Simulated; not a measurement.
Crystal: SrPb.

```
Pb Sr
1.0
     2.50900   -6.11500    0.00000
     2.50900    6.11500    0.00000
     0.00000    0.00000    4.64800
Pb Sr
2 2
Direct
  0.42200 0.57800 0.25000
  0.57800 0.42200 0.75000
  0.13200 0.86800 0.25000
  0.86800 0.13200 0.75000
```

Base run:

* Program: an electronic-structure code
* Functional: PBEsol
* Potentials or basis: all-electron LAPW, scalar-relativistic
* Cutoff: 226 eV
* Density cutoff: 904 eV
* Basis error allowed: 0.001 eV/atom
* k mesh: 6 × 6 × 6
* Occupations: fermi-dirac, width 0.05 eV
* Spin: no spin polarisation

Its results: pressure 0.3 GPa; largest force 0.614 eV/Å.

Problem. The run is repeated on the same cell with these changes: functional from PBEsol to r2SCAN; basis error allowed from 0.001 eV/atom to 0.002 eV/atom. What comes out?

Solution. Pressure 1.4 GPa; largest force 0.677 eV/Å.

Not every run made on this cell is shown here.

Time and hardware: of two timed runs behind this (inputs of 4 atoms), the shorter needed 16 s of wall time and the longer 4 min, on 2 threads of AMD EPYC 9R45 (Zen 5) or Intel Xeon at 2.5 GHz (Skylake/Cascade Lake). The hosts were shared with other jobs. The program was a development build.
